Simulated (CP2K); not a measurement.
Crystal: Bi2O3.

```xyz
5
Lattice="3.8535 0.0000 0.0000 -1.9268 3.3372 0.0000 0.0000 0.0000 5.9273" Properties=species:S:1:pos:R:3 pbc="T T T"
Bi    0.0000    2.2248    1.4434
Bi    1.9268    1.1124    4.4839
O     0.0000    0.0000    0.0000
O     0.0000    2.2248    3.7432
O     1.9268    1.1124    2.1841
```

Measurements of this composition are mostly on another form, of space group No. 14.

Base run:

| Property | Result |
| --- | --- |
| Program | CP2K 2026.2 |
| Functional | PBE |
| Potentials or basis | GTH_POTENTIALS Bi GTH-PBE-q5, O GTH-PBE-q6; DZVP-MOLOPT-SR-GTH basis |
| Density cutoff | 9524 eV |
| k mesh | 8 × 8 × 5 |
| Occupations | fermi-dirac, width 0.05 eV |
| Spin | no spin polarisation |

Its results: band gap on the k mesh 1.17 eV, indirect (least direct gap 1.64 eV); pressure 8.3 GPa; largest force 0.536 eV/Å.

Q: The run is repeated on the same cell with these changes: functional from PBE to r2SCAN; density cutoff from 9524 eV to 12245 eV; cutoff of the grids from 700 Ry to 900 Ry. What comes out?

A: Band gap on the k mesh 1.36 eV, indirect (least direct gap 1.81 eV); pressure 6.3 GPa; largest force 0.408 eV/Å.

Caveats: spin-orbit coupling is left out, which as a rule narrows the gap of such compounds by several tenths of an eV; the basis of atomic orbitals isn't converged, which shifts pressures, moduli and gaps; an odd mesh through Γ misses points on the zone boundary, where band edges often lie (some runs); the potentials were made for another functional, which shifts forces and pressure (some runs); the mesh misses the band edges, which the band path finds closer together (some runs).

Wall-clock times with 5 atoms in the input: PBE single point, 37 s on one thread of Arm Neoverse V2; r2SCAN band structure, 2.1 min on one thread of Intel Xeon 6975P-C (Granite Rapids). Launch command of the longer: `OMP_NUM_THREADS=1 cp2k.psmp -i bi2o3_bands.inp -o bi2o3_bands.out`. This isn't a like-for-like benchmark. The hosts were shared with other jobs, which can slow a run.
